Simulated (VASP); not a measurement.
# Ge (Fd-3m) in VASP: equation of state, part 2 of 2

VASP 6.6.1. Earlier steps stand in the parts before.

### Step 3. Equation of state, PBE, 21.73 Å³/atom (volume scaled by 0.96)

The input, INCAR:

```
  PREC = Accurate
  ENCUT = 520
  EDIFF = 1E-7
  ISMEAR = -1
  SIGMA = 0.05
  LREAL = False
  LASPH = True
  NELM = 80
  ALGO = Normal
  ISIF = 2
  LWAVE = False
  LCHARG = False
  GGA = PE
  NBANDS = 21
```

The input, KPOINTS:

```
regular mesh
0
Gamma
  8 8 8
```

The input, POSCAR:

```
Ge
1.0
    0.0000000000      2.7906767997      2.7906767997
    2.7906767997      0.0000000000      2.7906767997
    2.7906767997      2.7906767997      0.0000000000
Ge
2
Direct
    0.7500000000      0.7500000000      0.7500000000
    0.5000000000      0.5000000000      0.5000000000
```

Potentials or basis: VASP PAW PBE potentials, release 64 (Ge_d).

The run is started by

```sh
> cat potpaw_PBE.64/Ge_d/POTCAR > POTCAR
> mpirun -np 1 vasp_std > vasp.out
```

OUTCAR:

```text
PREC = Accurate
   ENCUT = 520
   EDIFF = 1E-7
   ISMEAR = -1
   LREAL = False
   LASPH = True
   NELM = 80
   ISIF = 2
   GGA = PE

 ion  position               nearest neighbor table
   1  0.750  0.750  0.750-   2 2.42   2 2.42   2 2.42   2 2.42
   2  0.500  0.500  0.500-   1 2.42   1 2.42   1 2.42   1 2.42

  LATTYP: Found a face centered cubic cell.
 ALAT       =     5.5813535994

  Lattice vectors:

 A1 = (   0.0000000000,   2.7906767997,   2.7906767997)
[... 886 lines left out ...]

------------------------ aborting loop because EDIFF is reached ----------------------------------------

  FORCE on cell =-STRESS in cart. coord.  units (eV):
  Direction    XX          YY          ZZ          XY          YZ          ZX
  --------------------------------------------------------------------------------------
  -------------------------------------------------------------------------------------
  Total        1.8797982      1.8797982      1.8797982     -0.0000000      0.0000000     -0.0000000
  in kB       69.2888258     69.2888258     69.2888258     -0.0000000      0.0000000     -0.0000000
  external PRESSURE =      69.2888258 kB  Pullay stress =       0.0000000 kB

 VOLUME and BASIS-vectors are now :
 -----------------------------------------------------------------------------
  energy-cutoff  :      520.00
  volume of cell :       43.47
      direct lattice vectors                 reciprocal lattice vectors
     0.000000000  2.790676800  2.790676800    -0.179168007  0.179168007  0.179168007
     2.790676800  0.000000000  2.790676800     0.179168007 -0.179168007  0.179168007
     2.790676800  2.790676800  0.000000000     0.179168007  0.179168007 -0.179168007

 POSITION                                       TOTAL-FORCE (eV/Angst)
 -----------------------------------------------------------------------------------
      4.18602      4.18602      4.18602         0.000000      0.000000      0.000000
      2.79068      2.79068      2.79068        -0.000000     -0.000000     -0.000000
 -----------------------------------------------------------------------------------
    total drift:                                0.000000     -0.000000     -0.000000

  FREE ENERGIE OF THE ION-ELECTRON SYSTEM (eV)
  ---------------------------------------------------
  free  energy   TOTEN  =        -8.9402921883 eV

  energy  without entropy=       -8.9400162167  energy(sigma->0) =       -8.94015420
```

stdout:

```text
POSCAR found type information on POSCAR Ge
 POSCAR found :  1 types and       2 ions
 scaLAPACK will be used
 LDA part: xc-table for (Slater+PW92), standard interpolation
 POSCAR, INCAR and KPOINTS ok, starting setup
 FFT: planning ... GRIDC
 FFT: planning ... GRID_SOFT
 FFT: planning ... GRID
 WAVECAR not read
 entering main loop
```

Results:

| Item | Value |
| --- | --- |
| Free energy | -8.9403 eV |
| Pressure | 6.9 GPa |
| Band gap on the k mesh | 0.31 eV, indirect (least direct gap 0.41 eV) |

### Step 4. Equation of state, PBE, 22.19 Å³/atom (volume scaled by 0.98)

The input, INCAR:

```
SYSTEM = Ge
PREC = Accurate
ENCUT = 520
EDIFF = 1E-7
ISMEAR = -1
SIGMA = 0.05
LREAL = .FALSE.
LASPH = .TRUE.
NELM = 80
ALGO = Normal
ISIF = 2
LWAVE = .FALSE.
LCHARG = .FALSE.
GGA = PE
NBANDS = 21
```

The input, KPOINTS:

```
Automatic mesh
0
G
  8 8 8
  0 0 0
```

The input, POSCAR:

```
Ge
1.0
    0.0000000000      2.8099234548      2.8099234548
    2.8099234548      0.0000000000      2.8099234548
    2.8099234548      2.8099234548      0.0000000000
Ge
2
Direct
    0.7500000000      0.7500000000      0.7500000000
    0.5000000000      0.5000000000      0.5000000000
```

The run is started by

```sh
> cat potpaw_PBE.64/Ge_d/POTCAR > POTCAR
> mpirun -np 1 vasp_std > vasp.out
```

Results (log left out):

```yaml
Free_energy: -8.9745 eV
Pressure: 5.1 GPa
Band_gap_on_the_k_mesh: 0.22 eV, direct
```

### Step 5. Equation of state, PBE, 23.09 Å³/atom (volume scaled by 1.02)

The input, INCAR:

```
SYSTEM = Ge
PREC     = Accurate       ! precision mode
ENCUT    = 520            ! plane-wave cutoff, eV
EDIFF    = 1E-7           ! SCF threshold, eV
ISMEAR   = -1             ! smearing method
SIGMA    = 0.05           ! smearing width, eV
LREAL    = .FALSE.        ! projectors in reciprocal space
LASPH    = .TRUE.         ! aspherical terms in the spheres
NELM     = 60             ! most SCF steps
ALGO     = Normal         ! electronic algorithm
ISIF     = 2              ! what is computed and relaxed
LWAVE    = .FALSE.        ! write WAVECAR
LCHARG   = .FALSE.        ! write CHGCAR
GGA      = PE             ! functional
NBANDS   = 21             ! bands
```

The input, KPOINTS:

```
regular mesh
0
G
  8 8 8
  0 0 0
```

The input, POSCAR:

```
Ge
1.0
    0.0000000000      2.8476450493      2.8476450493
    2.8476450493      0.0000000000      2.8476450493
    2.8476450493      2.8476450493      0.0000000000
Ge
2
Direct
    0.7500000000      0.7500000000      0.7500000000
    0.5000000000      0.5000000000      0.5000000000
```

The run is started by

```sh
> cat potpaw_PBE.64/Ge_d/POTCAR > POTCAR
> mpirun -np 1 vasp_std > vasp.out
```

The run converged. Its results:

| Property | Result |
| --- | --- |
| Free energy | -9.0157 eV |
| Pressure | 2.1 GPa |
| Band gap on the k mesh | none (metal or under the smearing width) |

### Step 6. Equation of state, PBE, 23.54 Å³/atom (volume scaled by 1.04)

The input, INCAR:

```
SYSTEM = Ge
  PREC = Accurate
  ENCUT = 520
  EDIFF = 1E-7
  ISMEAR = -1
  SIGMA = 0.05
  LREAL = .FALSE.
  LASPH = .TRUE.
  NELM = 100
  ALGO = Normal
  ISIF = 2
  LWAVE = .FALSE.
  LCHARG = .FALSE.
  GGA = PE
  NBANDS = 21
```

KPOINTS is that of step 5.

The input, POSCAR:

```
Ge
1.0
    0.0000000000      2.8661367691      2.8661367691
    2.8661367691      0.0000000000      2.8661367691
    2.8661367691      2.8661367691      0.0000000000
Ge
2
Direct
    0.7500000000      0.7500000000      0.7500000000
    0.5000000000      0.5000000000      0.5000000000
```

Potentials or basis: VASP PAW PBE potentials, release 64 (Ge_d).

The run is started by

```sh
> cat potpaw_PBE.64/Ge_d/POTCAR > POTCAR
> mpirun -np 1 vasp_std > vasp.out
```

The run converged. Its results:

* Free energy: -9.0246 eV
* Pressure: 0.8 GPa
* Band gap on the k mesh: none (metal or under the smearing width)

### Step 7. Equation of state, PBE, 24.00 Å³/atom (volume scaled by 1.06)

The input, INCAR:

```
SYSTEM = Ge
ALGO     = Normal         ! electronic algorithm
EDIFF    = 1E-7           ! SCF threshold, eV
ENCUT    = 520            ! plane-wave cutoff, eV
GGA      = PE             ! functional
ISIF     = 2              ! what is computed and relaxed
ISMEAR   = -1             ! smearing method
LASPH    = .TRUE.         ! aspherical terms in the spheres
LCHARG   = .FALSE.        ! write CHGCAR
LREAL    = .FALSE.        ! projectors in reciprocal space
LWAVE    = .FALSE.        ! write WAVECAR
NBANDS   = 21             ! bands
NELM     = 100            ! most SCF steps
PREC     = Accurate       ! precision mode
SIGMA    = 0.05           ! smearing width, eV
```

The input, KPOINTS:

```
k-points
0
G
  8 8 8
  0 0 0
```

The input, POSCAR:

```
Ge
1.0
    0.0000000000      2.8843929095      2.8843929095
    2.8843929095      0.0000000000      2.8843929095
    2.8843929095      2.8843929095      0.0000000000
Ge
2
Direct
    0.7500000000      0.7500000000      0.7500000000
    0.5000000000      0.5000000000      0.5000000000
```

The run is started by

```sh
> cat potpaw_PBE.64/Ge_d/POTCAR > POTCAR
> mpirun -np 1 vasp_std > vasp.out
```

The run converged. Its results:

```
Free energy            : -9.0265 eV
Pressure               : -0.3 GPa
Band gap on the k mesh : none (metal or under the smearing width)
```

### Step 8. Equation of state, PBE

Potentials or basis: VASP PAW PBE potentials, release 64 (Ge_d).

This step only gathers the single runs of the series.

What came out:

* Equilibrium volume: 23.92 Å³/atom (rough: see the caveat)
* Bulk modulus: 57 GPa (rough)

Energy against volume, from the lowest point:
```csv
volume (Å³/atom),energy (meV/atom)
21.281,65.62
21.733,43.12
22.186,26.01
22.639,13.64
23.092,5.42
23.545,0.99
23.997,0.00
```

Caveat: the minimum lies near or beyond the end of the volumes run.
